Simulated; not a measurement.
RbGe, space group Fm-3m, a convergence test of the plane-wave cutoff

With the DFT code, driven from Python.

Notebook, run cell by cell (the value of a cell's last expression is shown):

```python
import warnings

import dft as az
import matplotlib.pyplot as plt
from pymatgen.core import Lattice, Structure
from pymatgen.io.ase import AseAtomsAdaptor
```

```python
FILLING = "Marzari-Vanderbilt"
SIGMA = 0.1
FUNCTIONAL = "pbe"
MESH = (5, 5, 5)
```

```python
warnings.simplefilter("ignore", az.DeckWarning)

pmg_structure = Structure(
    Lattice([[0.0, 3.5931, 3.5931], [3.5931, 0.0, 3.5931], [3.5931, 3.5931, 0.0]]),
    ["Rb", "Ge"],
    [
        [0.0, 0.0, 0.0],
        [0.5, 0.5, 0.5],
    ],
)
cell = az.Crystal.from_ase(AseAtomsAdaptor.get_atoms(pmg_structure))
```

```python
[site.symbol for site in cell.resolved().sites]
```

    ['Rb', 'Ge']

```python
model = cell.calculation()
model = model.occupations(FILLING, width=SIGMA).functional(FUNCTIONAL)
model = model.kpoints(*MESH)
model = model.forces()
model = model.stress()
```

```python
rows = []
for value in [250, 300, 350, 400]:
    r = model.basis(value).run(threads=1, backend="cpu").report
    rows.append((value, r["free_energy_ev"] / len(r["lattice"]["sites"]), r["n_iterations"], sum(r["stress_gpa"][i][i] for i in range(3)) / 3, max(abs(f) for row in r["forces_ev_ang"] for f in row), r["n_pw"]))
```

    

```python
print(" cutoff (eV)   F/atom (eV)    iterations       P (GPa)  max force (eV/A)   plane waves")
for row in rows:
    print(f"{str(row[0]):>12s}  {row[1]:12.5f}  {row[2]:12d}  {row[3]:12.3f}  {row[4]:16.4f}  {row[5]:12d}")

# the last row is the reference
for row in rows[:-1]:
    shift = 1000 * (row[1] - rows[-1][1])
    print(f"{row[0]}: {shift:+.2f} meV/atom" + ("  (within 1 meV)" if abs(shift) < 1 else ""))
plt.figure(figsize=(4.5, 3))
plt.plot([str(row[0]) for row in rows], [1000 * (row[1] - rows[-1][1]) for row in rows], "o-")
plt.xlabel("cutoff (eV)")
plt.ylabel("F - F(last) (meV/atom)")
plt.tight_layout()
plt.savefig("ecut.png", dpi=100)
```

     cutoff (eV)   F/atom (eV)    iterations       P (GPa)  max force (eV/A)   plane waves
             250   -3779.67189             8         0.104            0.0000           869
             300   -3780.23312             7         0.090            0.0000          1067
             350   -3780.29351             6         0.094            0.0000          1411
             400   -3780.29729             6         0.092            0.0000          1687
    250: +625.40 meV/atom
    300: +64.17 meV/atom
    350: +3.77 meV/atom

What to keep in mind:
- The mesh is modest for a metal, so energies can be off by several to tens of meV an atom and pressures by half a GPa or more; differences at equal mesh fare better.
- Forces vanish by symmetry here and test nothing.
- Pressure is positive in compression.
- This cell is a computed structure, which may not be the phase found in nature.
- Shifts are counted from the last row, which is itself no proven limit.
- The script silences the warnings on its input, which a real study should read.
- Run time: 4.5 s on 1 thread of Arm Neoverse V2 (shared host), peak memory 0.47 GiB.

(Lines on the test bed's own set-up are left out of the output.)
